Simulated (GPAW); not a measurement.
# CdTe (F-43m) in GPAW: notebook, part 2 of 2

GPAW 26.7.0. Earlier steps stand in the parts before.

**4. Band structure, vdW-DF-cx, spin-orbit coupling, no magnetisation**

run.py reads:

```python
import numpy as np
import spglib
from ase import Atoms
from ase.dft.bandgap import bandgap
from ase.io import read, write
from gpaw import GPAW, PW
from gpaw.spinorbit import soc_eigenstates

atoms = read('CdTe.cif')
cell, positions, numbers = spglib.find_primitive(
    (atoms.cell[:], atoms.get_scaled_positions(), atoms.numbers), symprec=1e-4)
atoms = Atoms(numbers, cell=cell, scaled_positions=positions, pbc=True)

calc = GPAW(mode=PW(600),
            xc={'name': 'vdW-DF-cx', 'backend': 'libvdwxc'},
            kpts={'size': (6, 6, 6), 'gamma': True},
            occupations={'name': 'fermi-dirac', 'width': 0.05},
            nbands=18,
            convergence={'density': 1e-05, 'energy': 1e-05},
            maxiter=150,
            txt='gpaw.txt')
atoms.calc = calc
energy = atoms.get_potential_energy()
forces = atoms.get_forces()
calc.write('gs.gpw')
write('result.traj', atoms)
print(f'Energy: {energy:.6f} eV')
print('Forces (eV/A):')
print(forces.round(4))
print('Fermi level:', round(calc.get_fermi_level(), 4), 'eV')
print(f'Gap: {bandgap(calc)[0]:.4f} eV, direct: {bandgap(calc, direct=True)[0]:.4f} eV')

path = atoms.cell.bandpath('GXWKGLUWLK,UX', npoints=60, eps=1e-4)
bs_calc = calc.fixed_density(kpts=path, symmetry='off', nbands=31,
                             convergence={'bands': 'CBM+6.0', 'eigenstates': 1e-6}, txt='bands.txt')
bs = bs_calc.band_structure()
bs.write('bs.json')
print(f'Gap on the path: {bandgap(bs_calc)[0]:.4f} eV')

soc = soc_eigenstates(bs_calc, theta=90, phi=45)
np.savetxt('soc_bands.dat', soc.eigenvalues(), fmt='%.4f')
mesh = soc_eigenstates('gs.gpw', theta=90, phi=45)
np.savetxt('soc_mesh.dat', mesh.eigenvalues(), fmt='%.4f')
print('Fermi level with spin-orbit coupling:', round(mesh.fermi_level, 4), 'eV')
```

CdTe.cif reads:

```cif
data_CdTe
_cell_length_a 6.41000000
_cell_length_b 6.41000000
_cell_length_c 6.41000000
_cell_angle_alpha 90.00000000
_cell_angle_beta 90.00000000
_cell_angle_gamma 90.00000000
_space_group_name_H-M_alt 'F-43m'
_space_group_name_Hall 'F -4 2 3'
_space_group_IT_number 216
loop_
_space_group_symop_operation_xyz
'x,y,z'
'y,-x,-z'
'-x,-y,z'
'-y,x,-z'
'x,-y,-z'
'y,x,z'
'-x,y,-z'
'-y,-x,z'
'z,x,y'
'-z,y,-x'
'z,-x,-y'
'-z,-y,x'
'-z,x,-y'
'z,y,x'
'-z,-x,y'
'z,-y,-x'
'y,z,x'
'-x,-z,y'
'-y,z,-x'
'x,-z,-y'
'-y,-z,x'
'x,z,y'
'y,-z,-x'
'-x,z,-y'
'x,y+1/2,z+1/2'
'y,-x+1/2,-z+1/2'
'-x,-y+1/2,z+1/2'
'-y,x+1/2,-z+1/2'
'x,-y+1/2,-z+1/2'
'y,x+1/2,z+1/2'
'-x,y+1/2,-z+1/2'
'-y,-x+1/2,z+1/2'
'z,x+1/2,y+1/2'
'-z,y+1/2,-x+1/2'
'z,-x+1/2,-y+1/2'
'-z,-y+1/2,x+1/2'
'-z,x+1/2,-y+1/2'
'z,y+1/2,x+1/2'
'-z,-x+1/2,y+1/2'
'z,-y+1/2,-x+1/2'
'y,z+1/2,x+1/2'
'-x,-z+1/2,y+1/2'
'-y,z+1/2,-x+1/2'
'x,-z+1/2,-y+1/2'
'-y,-z+1/2,x+1/2'
'x,z+1/2,y+1/2'
'y,-z+1/2,-x+1/2'
'-x,z+1/2,-y+1/2'
'x+1/2,y,z+1/2'
'y+1/2,-x,-z+1/2'
'-x+1/2,-y,z+1/2'
'-y+1/2,x,-z+1/2'
'x+1/2,-y,-z+1/2'
'y+1/2,x,z+1/2'
'-x+1/2,y,-z+1/2'
'-y+1/2,-x,z+1/2'
'z+1/2,x,y+1/2'
'-z+1/2,y,-x+1/2'
'z+1/2,-x,-y+1/2'
'-z+1/2,-y,x+1/2'
'-z+1/2,x,-y+1/2'
'z+1/2,y,x+1/2'
'-z+1/2,-x,y+1/2'
'z+1/2,-y,-x+1/2'
'y+1/2,z,x+1/2'
'-x+1/2,-z,y+1/2'
'-y+1/2,z,-x+1/2'
'x+1/2,-z,-y+1/2'
'-y+1/2,-z,x+1/2'
'x+1/2,z,y+1/2'
'y+1/2,-z,-x+1/2'
'-x+1/2,z,-y+1/2'
'x+1/2,y+1/2,z'
'y+1/2,-x+1/2,-z'
'-x+1/2,-y+1/2,z'
'-y+1/2,x+1/2,-z'
'x+1/2,-y+1/2,-z'
'y+1/2,x+1/2,z'
'-x+1/2,y+1/2,-z'
'-y+1/2,-x+1/2,z'
'z+1/2,x+1/2,y'
'-z+1/2,y+1/2,-x'
'z+1/2,-x+1/2,-y'
'-z+1/2,-y+1/2,x'
'-z+1/2,x+1/2,-y'
'z+1/2,y+1/2,x'
'-z+1/2,-x+1/2,y'
'z+1/2,-y+1/2,-x'
'y+1/2,z+1/2,x'
'-x+1/2,-z+1/2,y'
'-y+1/2,z+1/2,-x'
'x+1/2,-z+1/2,-y'
'-y+1/2,-z+1/2,x'
'x+1/2,z+1/2,y'
'y+1/2,-z+1/2,-x'
'-x+1/2,z+1/2,-y'
loop_
_atom_site_label
_atom_site_type_symbol
_atom_site_symmetry_multiplicity
_atom_site_Wyckoff_symbol
_atom_site_fract_x
_atom_site_fract_y
_atom_site_fract_z
_atom_site_occupancy
Te1 Te 4 c 0.2500000000 0.2500000000 0.2500000000 1
Cd1 Cd 4 a 0.0000000000 0.0000000000 0.0000000000 1
```

The run is started by

```console
$ OMP_NUM_THREADS=1 python run.py
```

Results (log left out):

* Free energy: 96.8152 eV
* Band gap on the k mesh: 0.51 eV, direct
* Band gap along the path: 0.52 eV, direct

Levels at the corners of the path, in eV from the valence-band top:
```
point  band 15  band 16  band 17  band 18  band 19  band 20  band 21  band 22
    Γ     0.00     0.00     0.00     0.00     0.52     0.52     3.98     3.98
    X    -2.51    -2.51    -2.13    -2.13     2.13     2.13     2.32     2.32
    W    -3.13    -2.63    -2.62    -2.60     3.77     4.23     4.27     4.36
    K    -3.25    -2.93    -1.97    -1.93     2.49     2.51     4.09     4.31
    Γ     0.00     0.00     0.00     0.00     0.52     0.52     3.98     3.98
    L    -1.45    -1.45    -0.86    -0.86     1.50     1.50     4.74     4.74
    U    -3.25    -2.93    -1.97    -1.93     2.49     2.51     4.09     4.31
    W    -3.13    -2.63    -2.62    -2.60     3.77     4.23     4.27     4.36
    L    -1.45    -1.45    -0.86    -0.86     1.50     1.50     4.74     4.74
    K    -3.25    -2.93    -1.97    -1.93     2.49     2.51     4.09     4.31
    U    -3.25    -2.93    -1.97    -1.93     2.49     2.51     4.09     4.31
    X    -2.51    -2.51    -2.13    -2.13     2.13     2.13     2.32     2.32
```

Caveat: spin-orbit coupling was added after a scalar SCF, so levels and gaps hold it while energy, forces, pressure and moments don't; this program's spin-orbit splittings come out too wide for heavy elements; the PAW data sets were made with another functional, which shifts forces and pressure a little.

**5. Equation of state, revPBE+D3(BJ)**

run.py reads:

```python
from ase.calculators.mixing import SumCalculator
from ase.eos import EquationOfState
from ase.io import Trajectory, read
from ase.units import GPa
from dftd3.ase import DFTD3
from gpaw import GPAW, PW

atoms = read('CdTe.cif')

traj = Trajectory('eos.traj', 'w')
volumes, energies = [], []
for x in [0.94, 0.96, 0.98, 1.0, 1.02, 1.04, 1.06]:
    a = atoms.copy()
    a.set_cell(atoms.cell * x**(1 / 3), scale_atoms=True)
    calc = GPAW(mode=PW(600),
                xc='revPBE',
                kpts={'size': (6, 6, 6), 'gamma': True},
                occupations={'name': 'fermi-dirac', 'width': 0.05},
                nbands=18,
                convergence={'density': 1e-05, 'energy': 1e-05},
                maxiter=150,
                txt=f'eos-{x:.2f}.txt')
    a.calc = SumCalculator([calc, DFTD3(method='revpbe', damping='d3bj')])
    energies.append(a.get_potential_energy())
    volumes.append(a.get_volume())
    p = -a.get_stress()[:3].mean() / GPa
    calc.write(f'eos-{x:.2f}.gpw')
    traj.write(a)
    print(f'{x:.2f} {volumes[-1]:10.4f} A^3 {energies[-1]:14.6f} eV {p:9.3f} GPa', flush=True)

v0, e0, B = EquationOfState(volumes, energies, eos='birchmurnaghan').fit()
print(f'V0 = {v0:.4f} A^3, E0 = {e0:.6f} eV, B0 = {B / GPa:.2f} GPa')
```

CdTe.cif reads:

```cif
data_CdTe
_cell_length_a 4.53255447
_cell_length_b 4.53255447
_cell_length_c 4.53255447
_cell_angle_alpha 60.00000000
_cell_angle_beta 60.00000000
_cell_angle_gamma 60.00000000
_space_group_name_H-M_alt 'P1'
_space_group_name_Hall 'P 1'
_space_group_IT_number 1
loop_
_space_group_symop_operation_xyz
'x,y,z'
loop_
_atom_site_label
_atom_site_type_symbol
_atom_site_symmetry_multiplicity
_atom_site_Wyckoff_symbol
_atom_site_fract_x
_atom_site_fract_y
_atom_site_fract_z
_atom_site_occupancy
Te1 Te 1 a 0.7500000000 0.7500000000 0.7500000000 1
Cd1 Cd 1 a 0.0000000000 0.0000000000 0.0000000000 1
```

Potentials or basis: the program's PAW data sets (release 1.2.1) made for this functional, pw.

The run is started by

```console
$ OMP_NUM_THREADS=1 python run.py
```

It converged, with:

| Quantity | Value |
| --- | --- |
| Equilibrium volume | 33.84 Å³/atom |
| Bulk modulus | 41 GPa |
| Pressure derivative of the bulk modulus | 4.9 |

Energy against volume, from the lowest point:
```csv
volume (Å³/atom),energy (meV/atom)
30.947,37.99
31.605,21.65
32.263,10.22
32.922,3.16
33.580,0.00
34.239,0.32
34.897,3.73
```

Spin-orbit coupling is left out, which matters for the levels of Te.

**6. The runs side by side**

| task | level | potentials or basis | spin | band path | band points | spin axis theta (degrees) | spin axis phi (degrees) | gap on the mesh (eV) |
| --- | --- | --- | --- | --- | --- | --- | --- | --- |
| band structure | MS2 | GPAW PAW data sets (gpaw-data 1.2.1), pw | SOC, no magnetisation | GXWKGLUWLK,UX | 60 | 90 | 45 | 0.81 |
| equation of state | mBEEF | GPAW PAW data sets (gpaw-data 1.2.1), pw | off | - | - | - | - | - |
| band structure | vdW-DF-cx | GPAW PAW data sets (gpaw-data 1.2.1), pw | SOC, no magnetisation | GXWKGLUWLK,UX | 60 | 90 | 45 | 0.51 |
| equation of state | revPBE+D3(BJ) | the program's PAW data sets (release 1.2.1) made for this functional, pw | off | - | - | - | - | - |

Alike in all rows: cell as given; k mesh 6 × 6 × 6; cutoff (eV) 600; smearing fermi-dirac 0.05 eV.

Caveats: the PAW data sets were made with another functional, which shifts forces and pressure a little (some runs); spin-orbit coupling was added after a scalar SCF, so levels and gaps hold it while energy, forces, pressure and moments don't (some runs); this program's spin-orbit splittings come out too wide for heavy elements (some runs); the minimum lies near or beyond the end of the volumes run (some runs).

Total energies depend on the potentials used, so only differences within one code and one set of settings carry meaning.

**7. Against experiment**

Step 2. Against the measured gap of CdTe, 1.607 eV (0 K; a printed reference work, data compilation), the calculated 0.82 eV is off by -0.79 eV. The value is that of MS2, without temperature or zero-point motion.

Step 4. Against the measured gap of CdTe, 1.607 eV (0 K; a printed reference work, data compilation), the calculated 0.52 eV is off by -1.09 eV. So large a miss can be the level of theory's own, or it may mean another phase, state or a wrong row. The value is that of vdW-DF-cx, without temperature or zero-point motion.

Step 5. Against the measured bulk modulus of CdTe, 42 GPa (powder; quoted in “Multiscale insight into the Cd1-xZnxTe vibrational-mechanical properties -- High-pressure experiments and ab initio calculations”, 2023, arxiv:2306.14539), the calculated 41 GPa is off by -1.3 %. The fit is for a static lattice scaled at fixed shape and fixed fractional positions.
